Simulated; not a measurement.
# PbSe: the effect of functional

PbSe, a slab with vacuum:

```
Pb Se
1.0
     4.50148    0.00000    0.00000
    -0.01051    4.50147    0.00000
    -2.24548   -2.25073   12.23617
Pb Se
2 2
Direct
  0.80684 0.80730 0.61844
  0.18545 0.19981 0.38238
  0.28733 0.32315 0.62319
  0.68427 0.69990 0.37796
```

The cell isn't the ideal one: volume scaled by 1.06.

Alike in all runs:

```yaml
Program: an electronic-structure code
Task: single point
Potentials_or_basis: all-electron LAPW, scalar-relativistic
Cutoff: 191 eV (chosen from the basis error)
Basis_error_allowed: 0.002 eV/atom
k_mesh: 6 × 6 × 3
Occupations: fermi-dirac, width 0.05 eV
Spin: no spin polarisation
```

| functional | gap on the mesh (eV) | largest force (eV/Å) |
| --- | --- | --- |
| LDA | 1.46 | 0.80 |
| PBEsol | ? | ? |
| r2SCAN | 1.88 | 0.60 |

**Question.** What does the run with functional PBEsol give?

**Answer.** gap on the mesh 1.51 eV; largest force 0.70 eV/Å.

Caveats: spin-orbit coupling is left out, which as a rule narrows the gap of such compounds by several tenths of an eV.

A k mesh can miss the band edges.

Wall time of the runs with 4 atoms in the input: LDA single point, 2.7 min; PBEsol single point, 2.8 min; r2SCAN single point, 3 min. They ran on 2 threads of Arm Neoverse V1. The times give a sense of scale, and aren't a controlled comparison. The hosts were shared with other jobs. The program was a development build.
